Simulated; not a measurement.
# SnSeS: one contact scaled, part 2 of 2

How do energy and force answer when the Sn1–S3 bond of SnSeS is squeezed or stretched? Methods of the runs shown: LAPW, norm-conserving and crystal datasets. Companion runs by PAW are cited. Its runs: the reference run (LAPW); shortest bond scaled by 1 (norm-conserving); shortest bond scaled by 1.1 (LAPW); shortest bond scaled by 0.94 (LAPW); shortest bond scaled by 0.88 (LAPW); shortest bond scaled by 0.82 (LAPW and crystal datasets).

DFT PBE; a Materials Project cell. «Crystal datasets» are all-electron PAW datasets made for this crystal.

### 6 Shortest bond scaled by 0.88, LAPW

Contents of input.yaml:

```yaml
crystal:
  lattice:
    - [3.76020271, 0.0, 0.0]
    - [-1.880101355, 3.2564310702, 0.0]
    - [0.0, 0.0, 6.36402501]
  atoms:
    - { symbol: Sn, position: [0.2933333333, 0.6466666667, 0.0212659688] }
    - { symbol: Se, position: [0.0, 0.0, 0.7577104] }
    - { symbol: S, position: [0.7066666667, 0.3533333333, 0.2210246312] }
kpoints:
  mp_grid: { grid: [7, 7, 4] }
scf:
  occupations: { method: fermi_dirac, width: 0.03 }
hamiltonian:
  xc: pbe
  pseudopotentials: { kind: all_electron, lapw: { basis_error: 0.001 } }
output:
  forces: true
  stress: true
  eigenvalues: true
  populations: true
```

The run is started by

```
$ dft run input.yaml --threads 1 --pin off --max-ram 3072MiB --backend cpu --events-out ev --progress --plain --runs-dir out
```

Standard output, shortened:

```text
Sn: projections on atomic orbitals take those of the free atom 1s2 2s2 2p6 3s2 3p6 3d10 4s2 4p6 4d10 5s2 5p2, of charge +0.00 (hamiltonian.pseudopotentials.projection_atoms)
Se: projections on atomic orbitals take those of the free atom 1s2 2s2 2p6 3s2 3p6 3d10 4s2 4p4, of charge +0.00 (hamiltonian.pseudopotentials.projection_atoms)
S: projections on atomic orbitals take those of the free atom 1s2 2s2 2p6 3s2 3p4, of charge +0.00 (hamiltonian.pseudopotentials.projection_atoms)
LAPW: plane waves up to 9.029 Å⁻¹, error target 1.0e-3 eV per atom; small_component_spin mean_spin; S in spheres of 1.000 Å, 14 of its electrons in bands, Dirac shells []; Se in spheres of 1.294 Å, 24 of its electrons in bands, Dirac shells []; Sn in spheres of 1.294 Å, 22 of its [...]
Pseudopotentials: kind: all_electron
[...]
SCF iter   9: F=-245078.387965 eV  HF=-245078.387965 eV  |F-HF|=8.22e-8  |Δ(HF+E_count)|=   1.14e-6  Δρ=5.71e-6  dr2=3.87e-8  ethr=5.84e-10  ⟨swp⟩=3.0  Hψ=6585  notcnv=0
[...]
SCF converged after 9 iterations
Free energy (F): -245078.387965 eV
[...]
E sigma→0 (E₀):  -245078.387962 eV
Entropy (-TS):   -0.000008 eV (-0.003 meV/atom)
Fermi energy:    8.615227 eV
[...]
--- Forces (eV/Å), atoms counted from 1 ---
  atom   1  Sn     1.84702139     1.06637829    -2.64967325
  atom   2  Se    -0.14278655    -0.08243785     0.25841194
  atom   3  S     -1.70423162    -0.98393858     2.39123967
[...]
--- Stress (GPa, compression-positive) ---
        6.382286       1.917651      -3.887013
        1.917651       4.167973      -2.244168
       -3.887013      -2.244168       5.906449
  P = ⅓ Tr σ = 5.4856 GPa (54.856 kbar)
--- Band table (eV; the first three rows and the last of 60) ---
[...]
--- Löwdin populations: 3 sites ---
  site symbol       q [e]
     0     Sn     49.2993
     1     Se     34.2518
     2      S     16.3077
  spilling = 0.001411 (of n_electrons = 100.000000)
```

Run time: 41 s. Hardware: 1 thread of Intel Xeon Platinum 8488C (Sapphire Rapids), shared host; peak memory 0.58 GiB.

Read from it: pressure 5.49 GPa; gap on the k mesh 0.48 eV; largest force 3.401 eV/Å.

### 7 Shortest bond scaled by 0.82, LAPW

input.yaml, as its differences from that of step 6:

```diff
@@ -6,5 +6,5 @@
   atoms:
-    - { symbol: Sn, position: [0.2933333333, 0.6466666667, 0.0212659688] }
+    - { symbol: Sn, position: [0.2733333333, 0.6366666667, 0.0280759232] }
     - { symbol: Se, position: [0.0, 0.0, 0.7577104] }
-    - { symbol: S, position: [0.7066666667, 0.3533333333, 0.2210246312] }
+    - { symbol: S, position: [0.7266666667, 0.3633333333, 0.2142146768] }
 kpoints:
```

The run is started by

```
$ dft run input.yaml --threads 1 --pin off --max-ram 3072MiB --backend cpu --events-out ev --progress --plain --runs-dir out
```

Standard output, shortened:

```text
Sn: projections on atomic orbitals take those of the free atom 1s2 2s2 2p6 3s2 3p6 3d10 4s2 4p6 4d10 5s2 5p2, of charge +0.00 (hamiltonian.pseudopotentials.projection_atoms)
Se: projections on atomic orbitals take those of the free atom 1s2 2s2 2p6 3s2 3p6 3d10 4s2 4p4, of charge +0.00 (hamiltonian.pseudopotentials.projection_atoms)
S: projections on atomic orbitals take those of the free atom 1s2 2s2 2p6 3s2 3p4, of charge +0.00 (hamiltonian.pseudopotentials.projection_atoms)
LAPW: plane waves up to 9.893 Å⁻¹, error target 1.0e-3 eV per atom; small_component_spin mean_spin; S in spheres of 0.940 Å, 14 of its electrons in bands, Dirac shells []; Se in spheres of 1.198 Å, 24 of its electrons in bands, Dirac shells []; Sn in spheres of 1.198 Å, 32 of its [...]
[... 1 set-up line as earlier in the session ...]
[...]
SCF iter   9: F=-245077.665809 eV  HF=-245077.665808 eV  |F-HF|=9.76e-8  |Δ(HF+E_count)|=   1.07e-6  Δρ=6.46e-6  dr2=4.43e-8  ethr=4.57e-10  ⟨swp⟩=3.0  Hψ=7329  notcnv=0
[...]
SCF converged after 9 iterations
Free energy (F): -245077.665809 eV
[...]
E sigma→0 (E₀):  -245077.665702 eV
Entropy (-TS):   -0.000214 eV (-0.071 meV/atom)
Fermi energy:    8.658070 eV
[...]
--- Forces (eV/Å), atoms counted from 1 ---
  atom   1  Sn     4.09123727     2.36207694    -4.87150679
  atom   2  Se    -0.15941230    -0.09203673     0.40871038
  atom   3  S     -3.93180626    -2.27002940     4.46278378
[...]
--- Stress (GPa, compression-positive) ---
       12.823775       5.251703      -8.919698
        5.251703       6.759631      -5.149790
       -8.919698      -5.149790       9.913070
  P = ⅓ Tr σ = 9.8322 GPa (98.322 kbar)
--- Band table (eV; the first three rows and the last of 60) ---
[...]
--- Löwdin populations: 3 sites ---
  site symbol       q [e]
     0     Sn     49.2848
     1     Se     34.2586
     2      S     16.3050
  spilling = 0.001516 (of n_electrons = 100.000000)
```

Run time: 67 s. Hardware: 1 thread of Intel Xeon Platinum 8488C (Sapphire Rapids), shared host; peak memory 0.68 GiB.

Read from it: pressure 9.83 GPa; gap on the k mesh 0.24 eV; largest force 6.786 eV/Å.

### 8 Shortest bond scaled by 0.82, crystal datasets

input.yaml, as its differences from that of step 7:

```diff
@@ -15,3 +15,3 @@
   xc: pbe
-  pseudopotentials: { kind: all_electron, lapw: { basis_error: 0.001 } }
+  pseudopotentials: { kind: all_electron, datasets: crystal }
 output:
@@ -20,2 +20,2 @@
   eigenvalues: true
-  populations: true
+  efg: { contact_densities: true }
```

The run is started by

```
$ dft run input.yaml --threads 1 --pin off --max-ram 3072MiB --backend cpu --events-out ev --progress --plain --runs-dir out
```

Standard output, shortened:

```text
[...]
Sn: output.efg is read without spin–orbit coupling, which moves field gradients at and beside such atoms by some per cent and up to a factor of two; PAW files take it under magnetization.noncollinear and magnetization.spin_orbit
[...]
[... 1 set-up line as earlier in the session ...]
Pseudopotential: Sn, paw, valence charge 22, recommended cutoff 300 eV (normal), Koelling and Harmon's equation, gaussian nucleus
Pseudopotential: Se, paw, valence charge 6, recommended cutoff 300 eV (normal), Koelling and Harmon's equation, gaussian nucleus
Pseudopotential: S, paw, valence charge 6, recommended cutoff 300 eV (normal), Koelling and Harmon's equation, gaussian nucleus
[... 1 set-up line as earlier in the session ...]
[...]
Crystal: 3 atoms, lattice volume = 77.926 Å³
Basis set: ecut = 300 eV, 905 PW (Γ), exchange–correlation on 48×48×72 points (8 copies of the dense FFT grid, shifted against one another)
[...]
       12.822807       5.251894      -8.919423
        5.251894       6.758442      -5.149631
       -8.919423      -5.149631       9.911889
  P = ⅓ Tr σ = 9.8310 GPa (98.310 kbar)
  It holds what live shells' own plane waves past their cutoff add
--- PAW observables at the nuclei: V_zz in 10²¹ V/m², potentials from the cell's mean, atoms counted from 1 ---
  atom   1  Sn V_zz =   -19.770925   η = 0.1927   by run symmetry: allowed
            electrostatic potential = -8168.858853 V   contact ρ = 1236231.694187 e/Å³
  atom   2  Se V_zz =    +7.468333   η = 0.9831   by run symmetry: allowed
            electrostatic potential = -4710.015645 V   contact ρ = 262961.699805 e/Å³
  atom   3  S  V_zz =   -10.512528   η = 0.8564   by run symmetry: allowed
            electrostatic potential = -1633.310672 V   contact ρ = 19787.213956 e/Å³
--- Band table (eV; the first three rows and the last of 60) ---
  k-point 0: bands = ["-13.6792", "-13.4640", "-13.4425", "-13.4048", "-13.4044", "-6.4156", "-3.9997", "2.4064", "5.4272", "6.6520", "7.5445", "8.0142", "8.5146", "8.8967", "11.3116"]
[...]
```

Run time: 21 s. Hardware: 1 thread of Intel Xeon Platinum 8488C (Sapphire Rapids), shared host; peak memory 0.93 GiB.

Read from it: pressure 9.83 GPa; gap on the k mesh 0.24 eV; largest force 6.786 eV/Å; Vzz Sn1 -19.77 (η = 0.19), Se2 7.47 (η = 0.98), S3 -10.51 (η = 0.86) (10²¹ V/m²).

### 9 Side by side

The PAW rows are taken from companion runs at the same settings.

Force along the bond: half the difference of the two atoms' forces, positive where it pushes them apart.

| method | length (Å) | F from the given length (eV/cell) | force along the bond (eV/Å) | pressure (GPa) | gap on the k mesh (eV) | largest force (eV/Å) |
| --- | --- | --- | --- | --- | --- | --- |
| LAPW | 2.138 | 1.135 | 6.442 | 9.83 | 0.24 | 6.786 |
| LAPW | 2.295 | 0.413 | 3.103 | 5.49 | 0.48 | 3.401 |
| LAPW | 2.451 | 0.091 | 1.192 | 3.12 | 0.76 | 1.355 |
| LAPW | 2.608 | 0.000 | 0.057 | 1.98 | 1.05 | 0.256 |
| LAPW | 2.868 | 0.143 | -1.064 | 1.68 | 0.95 | 1.791 |
| PAW | 2.138 | 1.138 | 6.461 | 9.87 | 0.24 | 6.804 |
| PAW | 2.295 | 0.414 | 3.109 | 5.50 | 0.47 | 3.406 |
| PAW | 2.451 | 0.091 | 1.194 | 3.13 | 0.76 | 1.356 |
| PAW | 2.608 | 0.000 | 0.057 | 1.98 | 1.05 | 0.257 |
| PAW | 2.868 | 0.143 | -1.065 | 1.68 | 0.95 | 1.793 |
| PAW (partial_waves polarizable) | 2.138 | – | 6.461 | 9.87 | 0.24 | 6.804 |
| crystal datasets | 2.138 | – | 6.442 | 9.83 | 0.24 | 6.786 |
| norm-conserving | 2.608 | 0.000 | 0.055 | 1.98 | 1.05 | 0.260 |

### 10 Summary of results

This closing draws on all 2 parts.

| quantity | value |
| --- | --- |
| force along the bond, positive apart, at 2.138 Å (LAPW) | 6.44 eV/Å |
| force along the bond, positive apart, at 2.138 Å (PAW) | 6.46 eV/Å |
| force along the bond, positive apart, at 2.138 Å (PAW (partial_waves polarizable)) | 6.46 eV/Å |
| force along the bond, positive apart, at 2.138 Å (crystal datasets) | 6.44 eV/Å |
| length at zero force (straight line) | 2.62 Å |

What this shows: At 2.14 Å the force along the bond is 6.44 eV/Å by LAPW, and the energy stands 1.14 eV over the given length. A straight line between 2.61 and 2.87 Å puts zero force near 2.62 Å, a rough figure over so wide a step. PAW's force differs from LAPW's by at most 20 meV/Å, at 2.14 Å.
